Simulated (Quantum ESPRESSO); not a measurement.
# SnS (F-43m) in Quantum ESPRESSO: settings compared

Aim: see how the results for SnS move with the level of theory and the settings. Levels: LDA, PBEsol. Tasks: single point.

All numbers are computed with Quantum ESPRESSO 7.5; they aren't measurements. Logs are shortened: lines on timing, memory, paths and dates and some standing lists are left out, and cuts for length are marked.

## 1. The crystal as given

Symmetry: F-43m, No. 216, cubic system. The conventional cell has a = 6.530 Å, b = 6.530 Å, c = 6.530 Å, α = 90.00°, β = 90.00°, γ = 90.00°. Sn (site symmetry -43m) has 4 S at 2.83 Å as nearest neighbours. S (site symmetry -43m) is surrounded by 4 Sn at 2.83 Å.

Measurements of this composition are mostly on another form, of space group No. 62.

## 2. Single point, LDA (volume scaled by 1.04)

File scf.in:

```
&CONTROL
  calculation = 'scf'
  prefix = 'pwscf'
  outdir = './tmp'
  pseudo_dir = './pseudo'
/
&SYSTEM
  ibrav = 0
  nat = 2
  ntyp = 2
  ecutwfc = 72
  nbnd = 16
  occupations = 'smearing'
  smearing = 'fd'
  degauss = 0.00367493
  force_symmorphic = .true.
/
&ELECTRONS
  conv_thr = 4d-10
  electron_maxstep = 120
  mixing_beta = 0.5
/
ATOMIC_SPECIES
Sn   118.7100 Sn.upf
S     32.0600 S.upf
CELL_PARAMETERS angstrom
   0.0000000000    3.3081093221    3.3081093221
   3.3081093221    0.0000000000    3.3081093221
   3.3081093221    3.3081093221    0.0000000000
ATOMIC_POSITIONS crystal
Sn     0.0000000000    0.0000000000    0.0000000000
S      0.2500000000    0.2500000000    0.2500000000
K_POINTS automatic
10 10 10 0 0 0
```

File nscf.in:

```
&CONTROL
  calculation = 'nscf'
  prefix = 'pwscf'
  outdir = './tmp'
  pseudo_dir = './pseudo'
/
&SYSTEM
  ibrav = 0
  nat = 2
  ntyp = 2
  ecutwfc = 72
  nbnd = 35
  occupations = 'fixed'
  force_symmorphic = .true.
/
&ELECTRONS
  conv_thr = 1d-08
  diago_full_acc = .true.
  diago_thr_init = 1d-06
/
ATOMIC_SPECIES
Sn   118.7100 Sn.upf
S     32.0600 S.upf
CELL_PARAMETERS angstrom
   0.0000000000    3.3081093221    3.3081093221
   3.3081093221    0.0000000000    3.3081093221
   3.3081093221    3.3081093221    0.0000000000
ATOMIC_POSITIONS crystal
Sn     0.0000000000    0.0000000000    0.0000000000
S      0.2500000000    0.2500000000    0.2500000000
K_POINTS automatic
10 10 10 0 0 0
```

Potentials or basis: PseudoDojo 0.4.1 SR LDA standard.

On the command line:

```console
> OMP_NUM_THREADS=1 pw.x -in scf.in > scf.out
> OMP_NUM_THREADS=1 pw.x -in nscf.in > nscf.out
```

scf.out:

```text
This program is part of the open-source Quantum ESPRESSO suite
     for quantum simulation of materials; please cite
[... 9 lines left out ...]
     --------------------
     sticks:   dense  smooth     PW     G-vecs:    dense   smooth      PW
     Sum        1555    1555    439                40533    40533    6231

     Using Slab Decomposition

     bravais-lattice index     =            0
     lattice parameter (alat)  =       8.8408  a.u.
     unit-cell volume          =     488.6143 (a.u.)^3
     number of atoms/cell      =            2
     number of atomic types    =            2
     number of electrons       =        20.00
     number of Kohn-Sham states=           16
     kinetic-energy cutoff     =      72.0000  Ry
     charge density cutoff     =     288.0000  Ry
     scf convergence threshold =      4.0E-10
     mixing beta               =       0.5000
     number of iterations used =            8  plain     mixing
     Exchange-correlation= SLA  PW   NOGX NOGC
                           (   1   4   0   0   0   0   0)

     celldm(1)=   8.840844  celldm(2)=   0.000000  celldm(3)=   0.000000
     celldm(4)=   0.000000  celldm(5)=   0.000000  celldm(6)=   0.000000

     crystal axes: (cart. coord. in units of alat)
               a(1) = (   0.000000   0.707107   0.707107 )
               a(2) = (   0.707107   0.000000   0.707107 )
               a(3) = (   0.707107   0.707107   0.000000 )

     reciprocal axes: (cart. coord. in units 2 pi/alat)
               b(1) = ( -0.707107  0.707107  0.707107 )
               b(2) = (  0.707107 -0.707107  0.707107 )
               b(3) = (  0.707107  0.707107 -0.707107 )

     PseudoPot. # 1 for Sn read from file:
     Sn.upf
     Pseudo is Norm-conserving + core correction, Zval = 14.0
     Generated using ONCVPSP code by D. R. Hamann
     Using radial grid of 1608 points,  6 beta functions with:
                l(1) =   0
                l(2) =   0
                l(3) =   1
                l(4) =   1
                l(5) =   2
                l(6) =   2

     PseudoPot. # 2 for S  read from file:
     S.upf
     Pseudo is Norm-conserving + core correction, Zval =  6.0
     Generated using ONCVPSP code by D. R. Hamann
     Using radial grid of 1132 points,  6 beta functions with:
                l(1) =   0
                l(2) =   0
                l(3) =   1
                l(4) =   1
                l(5) =   2
                l(6) =   2

     atomic species   valence    mass     pseudopotential
     Sn               14.00   118.71000     Sn( 1.00)
     S                 6.00    32.06000     S ( 1.00)

     24 Sym. Ops. (no inversion) found

   Cartesian axes

     site n.     atom                  positions (alat units)
         1        Sn     tau(   1) = (   0.0000000   0.0000000   0.0000000  )
         2        S      tau(   2) = (   0.3535534   0.3535534   0.3535534  )

     number of k points=    47  Fermi-Dirac smearing, width (Ry)=  0.0037
                       cart. coord. in units 2pi/alat
        k(    1) = (   0.0000000   0.0000000   0.0000000), wk =   0.0020000
        k(    2) = (   0.0707107   0.0707107  -0.0707107), wk =   0.0160000
        k(    3) = (   0.1414214   0.1414214  -0.1414214), wk =   0.0160000
        k(    4) = (   0.2121320   0.2121320  -0.2121320), wk =   0.0160000
        k(    5) = (   0.2828427   0.2828427  -0.2828427), wk =   0.0160000
        k(    6) = (  -0.3535534  -0.3535534   0.3535534), wk =   0.0080000
[... 39 lines left out ...]
        k(   46) = (  -0.0707107  -0.3535534   0.6363961), wk =   0.0480000
        k(   47) = (  -0.7071068   0.2828427   0.0000000), wk =   0.0240000

     Dense  grid:    40533 G-vectors     FFT dimensions: (  48,  48,  48)

     Initial potential from superposition of free atoms

     starting charge      19.9987, renormalised to      20.0000
     Starting wfcs are   13 randomized atomic wfcs +    3 random wfcs

     Self-consistent Calculation

     iteration #  1     ecut=    72.00 Ry     beta= 0.50
     Davidson diagonalization with overlap
     ethr =  1.00E-02,  avg # of iterations =  5.5

     Threshold (ethr) on eigenvalues was too large:
     Diagonalizing with lowered threshold

     Davidson diagonalization with overlap
     ethr =  7.91E-04,  avg # of iterations =  1.4

     total energy              =    -179.22633839 Ry
     estimated scf accuracy    <       0.15401666 Ry

     iteration #  2     ecut=    72.00 Ry     beta= 0.50
     Davidson diagonalization with overlap
     ethr =  7.70E-04,  avg # of iterations =  2.2

     total energy              =    -179.26600779 Ry
     estimated scf accuracy    <       0.05578523 Ry

     iteration #  3     ecut=    72.00 Ry     beta= 0.50
     Davidson diagonalization with overlap
     ethr =  2.79E-04,  avg # of iterations =  2.2

     total energy              =    -179.27683036 Ry
     estimated scf accuracy    <       0.00182712 Ry

     iteration #  4     ecut=    72.00 Ry     beta= 0.50
     Davidson diagonalization with overlap
     ethr =  9.14E-06,  avg # of iterations =  5.2

     total energy              =    -179.27704760 Ry
     estimated scf accuracy    <       0.00023294 Ry

     iteration #  5     ecut=    72.00 Ry     beta= 0.50
     Davidson diagonalization with overlap
     ethr =  1.16E-06,  avg # of iterations =  2.1
[... 8 lines left out ...]
     total energy              =    -179.27707909 Ry
     estimated scf accuracy    <       0.00000059 Ry

     iteration #  7     ecut=    72.00 Ry     beta= 0.50
     Davidson diagonalization with overlap
     ethr =  2.95E-09,  avg # of iterations =  1.3

     total energy              =    -179.27707903 Ry
     estimated scf accuracy    <       0.00000020 Ry

     iteration #  8     ecut=    72.00 Ry     beta= 0.50
     Davidson diagonalization with overlap
     ethr =  1.02E-09,  avg # of iterations =  1.4

     total energy              =    -179.27707906 Ry
     estimated scf accuracy    <          7.8E-09 Ry

     iteration #  9     ecut=    72.00 Ry     beta= 0.50
     Davidson diagonalization with overlap
     ethr =  3.89E-11,  avg # of iterations =  2.6

     End of self-consistent calculation

          k = 0.0000 0.0000 0.0000 (  5029 PWs)   bands (ev):

   -17.3050 -17.3050 -17.3050 -17.2935 -17.2935  -8.4738  -0.9840   2.0087
     2.0087   2.0087   5.9628   5.9628   5.9628   9.3044  11.9402  11.9403

          k = 0.0707 0.0707-0.0707 (  5008 PWs)   bands (ev):

   -17.3053 -17.3047 -17.3047 -17.2935 -17.2935  -8.4318  -1.1991   1.9557
     1.9557   2.1129   5.8940   6.0566   6.0566   9.7155  11.5775  11.5775

          k = 0.1414 0.1414-0.1414 (  5023 PWs)   bands (ev):

   -17.3060 -17.3038 -17.3038 -17.2933 -17.2933  -8.3164  -1.6939   1.8274
     1.8274   2.2531   5.9572   6.2752   6.2752  10.4859  11.2425  11.2425

          k = 0.2121 0.2121-0.2121 (  5033 PWs)   bands (ev):

   -17.3069 -17.3029 -17.3029 -17.2930 -17.2930  -8.1605  -2.2309   1.6860
     1.6860   2.2562   6.3721   6.4862   6.4862  10.7499  11.3112  11.3113

          k = 0.2828 0.2828-0.2828 (  5042 PWs)   bands (ev):

   -17.3076 -17.3023 -17.3023 -17.2926 -17.2926  -8.0211  -2.6356   1.5823
     1.5823   2.1862   6.6048   6.6048   6.9363  10.7473  11.7979  11.7979

          k =-0.3536-0.3536 0.3536 (  5084 PWs)   bands (ev):

   -17.3078 -17.3022 -17.3022 -17.2924 -17.2924  -7.9641  -2.7867   1.5449
     1.5449   2.1503   6.6376   6.6376   7.2151  10.8262  11.9324  12.2663

          k = 0.1414-0.0000 0.0000 (  5013 PWs)   bands (ev):
[... 99 lines left out ...]
          k =-0.0000-0.4243 0.4243 (  5038 PWs)   bands (ev):

   -17.3085 -17.3012 -17.3001 -17.2933 -17.2927  -7.8706  -2.8574   0.4517
     1.3396   3.5349   6.2790   6.8387   7.2618  10.1144  11.2397  12.4191

          k = 0.5657-0.0000 0.0000 (  5037 PWs)   bands (ev):

   -17.3124 -17.2983 -17.2983 -17.2955 -17.2911  -7.8590  -2.8888   0.9752
     0.9752   3.5882   4.4233   8.1661   8.1661   9.3500  12.2318  13.5154

          k =-0.0707-0.6364 0.6364 (  5033 PWs)   bands (ev):

   -17.3125 -17.2982 -17.2980 -17.2955 -17.2910  -7.7986  -3.0082   0.7917
     0.9453   3.6906   4.5556   8.1710   8.2700   9.5428  11.9405  13.2960

          k = 0.0000-0.5657 0.5657 (  5048 PWs)   bands (ev):

   -17.3114 -17.2990 -17.2983 -17.2950 -17.2914  -7.7838  -3.0243   0.5409
     1.0186   3.7563   5.0998   7.8319   8.0544   9.4573  12.1014  12.5201

          k =-0.7071 0.0000 0.0000 (  5056 PWs)   bands (ev):

   -17.3132 -17.2976 -17.2976 -17.2958 -17.2908  -7.7791  -3.0541   0.8928
     0.8928   3.6264   4.3422   8.4538   8.4538   9.5911  11.8161  13.7527

          k = 0.2828 0.1414 0.0000 (  5017 PWs)   bands (ev):

   -17.3074 -17.3027 -17.3025 -17.2940 -17.2926  -8.2205  -1.9953   1.3559
     1.6569   2.8576   5.4141   6.6589   6.7721  10.1340  11.2423  11.8929

          k = 0.3536 0.2121-0.0707 (  5040 PWs)   bands (ev):

   -17.3080 -17.3021 -17.3016 -17.2939 -17.2923  -8.0786  -2.4048   1.0455
     1.5256   3.0748   5.6547   6.8568   6.9531  10.2331  11.5895  12.0672

          k =-0.2828-0.4243 0.5657 (  5044 PWs)   bands (ev):

   -17.3082 -17.3019 -17.3009 -17.2934 -17.2922  -7.9530  -2.7243   0.8409
     1.4033   3.1508   6.0949   6.8252   7.1819  10.5185  11.5441  12.1990

          k =-0.2121-0.3536 0.4950 (  5034 PWs)   bands (ev):

   -17.3083 -17.3018 -17.3007 -17.2931 -17.2923  -7.9019  -2.8454   0.7703
     1.3556   3.1621   6.3257   6.7860   7.2955  10.5264  11.6947  12.1173

          k = 0.4243 0.1414-0.0000 (  5041 PWs)   bands (ev):

   -17.3097 -17.3008 -17.3003 -17.2946 -17.2919  -8.0250  -2.5159   1.0244
     1.2700   3.4125   5.0180   7.1973   7.4550   9.6532  12.0594  12.7012

          k =-0.2121-0.4950 0.6364 (  5053 PWs)   bands (ev):

   -17.3097 -17.3008 -17.2995 -17.2944 -17.2918  -7.9088  -2.7809   0.7447
     1.1577   3.6019   5.3645   7.0749   7.7126   9.8881  11.8231  12.8486

          k =-0.1414-0.4243 0.5657 (  5055 PWs)   bands (ev):
[... 9 lines left out ...]
          k = 0.0000-0.2828 0.4243 (  5039 PWs)   bands (ev):

   -17.3084 -17.3018 -17.3004 -17.2938 -17.2923  -7.9560  -2.6816   0.6846
     1.3826   3.4369   5.8760   6.7256   7.3099  10.2712  11.4624  12.3334

          k =-0.1414-0.5657 0.7071 (  5043 PWs)   bands (ev):

   -17.3115 -17.2993 -17.2984 -17.2951 -17.2913  -7.8497  -2.8998   0.8228
     0.9601   3.7318   4.7722   7.6304   8.1474   9.5805  11.9815  13.3191

          k =-0.0707-0.4950 0.6364 (  5048 PWs)   bands (ev):

   -17.3108 -17.2999 -17.2981 -17.2948 -17.2916  -7.7960  -2.9965   0.5908
     0.9262   3.8819   5.2177   7.3278   8.2168   9.5225  11.9557  12.8299

          k =-0.0000-0.4243 0.5657 (  5062 PWs)   bands (ev):

   -17.3096 -17.3009 -17.2985 -17.2942 -17.2921  -7.8016  -2.9802   0.4407
     1.0360   3.8624   5.8542   6.8401   8.0215   9.5051  11.8759  12.4904

          k =-0.7071 0.1414 0.0000 (  5046 PWs)   bands (ev):

   -17.3122 -17.2986 -17.2977 -17.2954 -17.2911  -7.7777  -3.0425   0.7873
     0.8131   3.8162   4.6911   7.9145   8.4129   9.5292  11.8900  13.4792

          k =-0.1414-0.4243 0.7071 (  5050 PWs)   bands (ev):

   -17.3096 -17.3011 -17.2985 -17.2943 -17.2920  -7.8268  -2.9326   0.5625
     0.9711   3.9193   5.6610   6.7329   8.0902   9.6520  11.7290  12.8611

          k =-0.0707-0.3536 0.6364 (  5062 PWs)   bands (ev):

   -17.3094 -17.3013 -17.2982 -17.2942 -17.2921  -7.7944  -2.9891   0.5071
     0.8799   4.0335   6.0869   6.3455   8.1959   9.4750  11.9391  12.6908

          k =-0.7071 0.2828 0.0000 (  5052 PWs)   bands (ev):

   -17.3101 -17.3008 -17.2977 -17.2946 -17.2919  -7.7754  -3.0232   0.6347
     0.6977   4.1190   5.5794   6.7814   8.3236   9.4343  11.9765  13.1293

     the Fermi energy is     4.2666 ev

!    total energy              =    -179.27707906 Ry
     estimated scf accuracy    <          7.3E-11 Ry
     smearing contrib. (-TS)   =      -0.00005264 Ry
     internal energy E=F+TS    =    -179.27702642 Ry

     The total energy is F=E-TS. E is the sum of the following terms:
     one-electron contribution =     -85.24790473 Ry
     hartree contribution      =      51.34621514 Ry
     xc contribution           =     -49.52406404 Ry
     ewald contribution        =     -95.85127278 Ry

     convergence has been achieved in   9 iterations

=------------------------------------------------------------------------------=
   JOB DONE.
=------------------------------------------------------------------------------=
```

Run time: 66 s. Hardware: 1 thread of Intel Xeon 6975P-C (Granite Rapids), shared host; peak memory 0.12 GiB.

Results:

| Property | Result |
| --- | --- |
| Band gap on the k mesh, mean-field level | 0.22 eV, indirect (least direct gap 0.72 eV) |

Levels at points of the mesh, in eV from the valence-band top:
| k point | band 6 | band 7 | band 8 | band 9 | band 10 | band 11 | band 12 | band 13 | band 14 | band 15 |
| --- | --- | --- | --- | --- | --- | --- | --- | --- | --- | --- |
| (0.00, 0.00, 0.00) | -12.59 | -5.10 | -2.11 | -2.11 | -2.11 | 1.84 | 1.84 | 1.84 | 5.19 | 7.82 |
| (0.00, 0.00, -0.50) | -12.08 | -6.91 | -2.57 | -2.57 | -1.97 | 2.52 | 2.52 | 3.10 | 6.71 | 7.81 |
| (0.00, -0.50, -0.50) | -11.90 | -7.17 | -3.23 | -3.23 | -0.49 | 0.22 | 4.33 | 4.33 | 5.47 | 7.70 |

Caveat: spin-orbit coupling is left out, which moves the levels of the heavy elements.

## 3. Single point, PBEsol

Changes to scf.in since step 2:

```diff
@@ -26,5 +26,5 @@
 CELL_PARAMETERS angstrom
-   0.0000000000    3.3081093221    3.3081093221
-   3.3081093221    0.0000000000    3.3081093221
-   3.3081093221    3.3081093221    0.0000000000
+   0.0000000000    3.2651420000    3.2651420000
+   3.2651420000    0.0000000000    3.2651420000
+   3.2651420000    3.2651420000    0.0000000000
 ATOMIC_POSITIONS crystal
```

Changes to nscf.in since step 2:

```diff
@@ -11,4 +11,6 @@
   ecutwfc = 72
-  nbnd = 35
-  occupations = 'fixed'
+  nbnd = 40
+  occupations = 'smearing'
+  smearing = 'fd'
+  degauss = 0.00367493
   force_symmorphic = .true.
@@ -24,5 +26,5 @@
 CELL_PARAMETERS angstrom
-   0.0000000000    3.3081093221    3.3081093221
-   3.3081093221    0.0000000000    3.3081093221
-   3.3081093221    3.3081093221    0.0000000000
+   0.0000000000    3.2651420000    3.2651420000
+   3.2651420000    0.0000000000    3.2651420000
+   3.2651420000    3.2651420000    0.0000000000
 ATOMIC_POSITIONS crystal
```

Potentials or basis: PseudoDojo 0.4.1 SR PBEsol standard.

On the command line:

```console
> OMP_NUM_THREADS=1 pw.x -in scf.in > scf.out
> OMP_NUM_THREADS=1 pw.x -in nscf.in > nscf.out
```

Run time: 70 s. Hardware: 1 thread of Intel Xeon 6975P-C (Granite Rapids), shared host; peak memory 0.12 GiB.

It converged, with:

```
Band gap on the k mesh, mean-field level : 0.14 eV, indirect (least direct gap 0.68 eV)
```

Levels at points of the mesh, in eV from the valence-band top:
| k point | band 7 | band 8 | band 9 | band 10 | band 11 | band 12 | band 13 | band 14 |
| --- | --- | --- | --- | --- | --- | --- | --- | --- |
| (0.00, 0.00, 0.00) | -4.98 | -2.33 | -2.33 | -2.33 | 1.82 | 1.82 | 1.82 | 5.31 |
| (0.00, 0.00, -0.50) | -7.04 | -2.81 | -2.81 | -2.03 | 2.51 | 2.51 | 3.19 | 6.78 |
| (0.00, -0.50, -0.50) | -7.31 | -3.49 | -3.49 | -0.53 | 0.14 | 4.49 | 4.49 | 5.48 |

Caveat: spin-orbit coupling is left out, which moves the levels of the heavy elements. A k mesh can miss the band edges.
